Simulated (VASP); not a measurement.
Crystal: LaF3.

```
La F
1.0
     4.19869    0.00000    0.00000
     0.00000    5.33249    0.00000
     0.00000    0.00000    4.66393
La F
2 6
Direct
  0.50000 0.00000 0.72446
  0.00000 0.50000 0.27554
  0.00000 0.25147 0.82833
  0.00000 0.74853 0.82833
  0.50000 0.24853 0.17167
  0.50000 0.75147 0.17167
  0.00000 0.00000 0.38787
  0.50000 0.50000 0.61213
```

Measurements of this composition are mostly on another form, of space group No. 165.

```yaml
Program: VASP 6.6.1
Task: relaxation of cell and atoms
Functional: LDA
Potentials_or_basis: VASP PAW LDA potentials, release 64 (La, F)
Cutoff: 600 eV
k_mesh: 6 × 4 × 6
Occupations: gaussian, width 0.02 eV
Spin: no spin polarisation
```

At the start: pressure -11.2 GPa; volume 13.05 Å³/atom.

**Question.** How do energy, volume and symmetry change on relaxing?

**Answer.** Over 25 steps the energy falls by 46.2 meV/atom and the volume is 11.75 Å³/atom (-10.0 %); space group Pmmn (No. 59, to 0.05 Å).

The path:
| step | energy change (eV) | largest force (eV/Å) | pressure (GPa) | volume (Å³) |
| --- | --- | --- | --- | --- |
| 1 | 0.0000 | 0.2252 | -11.18 | 104.42 |
| 2 | -0.2298 | 0.5301 | 8.20 | 91.25 |
| 3 | -0.3401 | 0.2236 | -0.10 | 95.66 |
| 4 | -0.3400 | 0.2343 | 0.20 | 95.49 |
| 5 | -0.3500 | 0.1371 | 0.20 | 95.26 |
| 6 | -0.3537 | 0.0624 | 0.23 | 94.99 |
| 7 | -0.3562 | 0.0513 | -0.33 | 95.21 |
| 8 | -0.3567 | 0.0439 | -0.72 | 95.37 |
| 9 | -0.3582 | 0.0558 | -0.53 | 95.19 |
| 10 | -0.3600 | 0.0966 | -0.07 | 94.78 |
| 11 | -0.3602 | 0.1137 | 0.12 | 94.61 |
| 12 | -0.3620 | 0.0993 | 0.17 | 94.49 |
| 13 | -0.3662 | 0.0573 | 0.35 | 94.15 |
| 14 | -0.3684 | 0.0279 | 0.84 | 93.45 |
| 15 | -0.3692 | 0.0604 | -0.18 | 93.93 |
| 16 | -0.3694 | 0.0492 | 0.12 | 93.79 |
| 17 | -0.3697 | 0.0323 | 0.07 | 93.83 |
| 18 | -0.3698 | 0.0122 | 0.04 | 93.89 |
| 19 | -0.3697 | 0.0347 | -0.04 | 93.99 |
| 20 | -0.3698 | 0.0145 | 0.02 | 93.91 |
| 21 | -0.3699 | 0.0114 | -0.03 | 93.95 |
| 22 | -0.3700 | 0.0080 | -0.08 | 94.00 |
| 23 | -0.3699 | 0.0079 | -0.19 | 94.11 |
| 24 | -0.3700 | 0.0065 | -0.11 | 94.03 |
| 25 | -0.3700 | 0.0042 | -0.02 | 93.98 |

Final structure:
```
La F
1.0
     4.09427    0.00000    0.00000
     0.00000    5.19709    0.00000
     0.00000    0.00000    4.41651
La F
2 6
Direct
  0.50000 0.00000 0.71364
  0.00000 0.50000 0.28636
  0.00000 0.25464 0.81959
  0.00000 0.74536 0.81959
  0.50000 0.24536 0.18041
  0.50000 0.75464 0.18041
  0.00000 0.00000 0.36863
  0.50000 0.50000 0.63137
```

The LDA cell relaxation behind this (8 atoms in its input) took 40 min of wall time on one MPI rank of Intel Xeon 6975P-C (Granite Rapids). The command was `mpirun -np 1 vasp_std > vasp.out`. The host was shared, so the time is rough.
